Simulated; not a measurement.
**YAlSi: enthalpy against pressure**

YAlSi, Cmcm, a = 3.976 Å, b = 10.198 Å, c = 5.671 Å. The structure is a COD entry; whether it is the stable form wasn't checked. The program: PBEsol, PAW, 420 eV, Γ-centred 10×10×6 mesh on 6 atoms, Gaussian smearing 0.10 eV; no spin polarisation. Cell and atoms are relaxed at each pressure, and no other structure is tried, so the rows at high pressure may lie past a change of phase. y is the enthalpy over the state at zero pressure; there V0 = 19.163 Å³/atom. The pressures are the targets, met within 0.02 GPa.

```tsv
P (GPa)	y (eV/atom)
-1.0	-0.1202
0.0	0.0000
1.0	0.1190
4.0	0.4688
12.0	1.3587
25.0	2.7039
50.0	?
90.0	8.3911
```

Q: Fit y = c1 P + c2 P² + c3 P³ to the other rows, say what c1 and c2 mean, and predict the missing value.

A: Least squares on the rows shown. y = 0.11874 P − 0.00047782 P² + 2.1602×10⁻⁶ P³. Since dH/dP = V, c1 is V0: 0.11874 eV/GPa × 160.2 = 19.022 Å³ against 19.163; c2 = −V0/(2B0) gives B0 = 124 GPa, where a Birch–Murnaghan fit to the volumes of the same runs (not shown) gives 94 GPa: a cubic over this range folds the higher terms into c2. Above P = −c2/(3 c3) = 74 GPa the cubic's slope, the volume, would rise with pressure, so the form fails there. At P = 50.0 the fit asked for gives 5.0125 eV/atom. The run gave 5.0528 eV/atom, so the fit is 0.0403 eV/atom too low, 0.47 % of the span of the series, against an rms of 0.0009 eV/atom on the fitted rows. With a term in P⁴ added, a fit to the same known rows predicts 5.0880 eV/atom, which misses by about as much or more on the other side: the known rows don't fix the higher terms.

The mesh isn't the same in all rows (10×10×6, 10×10×8, 12×12×8).

Run times: 8 of the runs behind this (inputs of 6 atoms) took 25 s to 2.1 min of wall time each (median 70 s), on one thread of AMD EPYC 9R45 (Zen 5) or Arm Neoverse V2. Among them: PBEsol cell relaxation, 25 s. Launch command: `dft run input.yaml --threads 1 --pin off --max-ram 2560MiB --backend cpu --events-out ev --progress --plain --runs-dir out`. The hosts were shared, so the times are rough. The program was a development build.
